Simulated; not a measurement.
**NaFeO$_{2}$: experiment and calculation**

**The experiment to reproduce.**

From “Magnetic Structure and Properties of the S = 5/2 Triangular Antiferromagnet \alpha-NaFeO2”, 2007, arxiv:cond-mat/0703195, for a powder of NaFeO2 at 298 K: lattice constant a 3.02511 ± 0.00004 Å; lattice constant c 16.0941 ± 0.00007 Å.

The results are compared with them further down.

Computed with DFT PBE+U, scalar-relativistic, plane waves, PAW.

Cutoff 420 eV; k points 12×12×12 on the computed 4-atom cell (Γ-centred); Gaussian smearing, width 0.02 eV; U_eff Fe 5.30 eV on the d shells (Löwdin-orthogonalised atomic orbitals); collinear spin from starting moments 0 4.4 0.33 0.33 μB.

Relaxed structure, symmetry kept:

```
CELL_PARAMETERS angstrom
1.53709 0.88744 5.42872
-1.53709 0.88744 5.42872
0.00000 -1.77488 5.42872
ATOMIC_POSITIONS crystal
Na 0.00000 0.00000 0.00000
Fe 0.50000 0.50000 0.50000
O 0.76587 0.76587 0.76587
O 0.23413 0.23413 0.23413
```

```json
{"Space group": "R-3m (No. 166)", "Volume per atom": "11.11 Å³", "Kohn–Sham band gap": "1.93 eV, indirect from T to F", "Löwdin character of the top 1 eV of the valence band": "O 2p 89 %, Fe 3d 8 %", "Löwdin character of the lowest 1 eV of the conduction band": "Fe 3d 86 %, O 2p 11 %", "Electron masses at the edge by Cartesian direction of the standard setting (m_e; degenerate bands sorted by energy; no spin-orbit coupling)": "x: 2.3; y: 1.1; z: 8.0", "Hole masses at the edge by Cartesian direction of the standard setting (m_e; degenerate bands sorted by energy; no spin-orbit coupling)": "x: 3.6, 0.55; y: 3.7, 0.55; z: 9.8, 9.8", "Bulk modulus": "109 GPa", "Its pressure derivative": "4.5", "Bader charges (e)": "Na (1 in the cell) 0.85, Fe (1 in the cell) 1.80, O (2 in the cell) -1.33", "Total moment": "5.00 μB per cell", "Site moments (μB; atoms counted from 1 over the whole cell)": "Fe (atom 2) 4.00, O (atom 3) 0.30, O (atom 4) 0.30"}
```

The state reached may not be the lowest one.

Only this magnetic start was tried.

Measured lattice constant a of NaFeO2: 3.02511 Å (298 K; powder; the paper above). This calculation gives 3.074 Å (+1.6 %). 3 values of this kind are on record (3.022 to 3.02511 Å); this one was drawn at random among those near their median, those with a stated uncertainty first. Measured lattice constant c of NaFeO2: 16.0941 Å (298 K; powder; the paper above). This calculation gives 16.286 Å (+1.2 %). 3 values of this kind are on record (16.074 to 16.0941 Å); this one was drawn at random among those near their median, those with a stated uncertainty first. The calculation is for 0 K without zero-point motion. The calculated magnetic order may not be the real one, and cell, gap and energy hang on it, so these differences aren't the functional's alone.

Cost: 11 runs of about 21 core-minutes in all, on Intel Xeon Platinum 8259CL (Skylake/Cascade Lake) (shared hosts).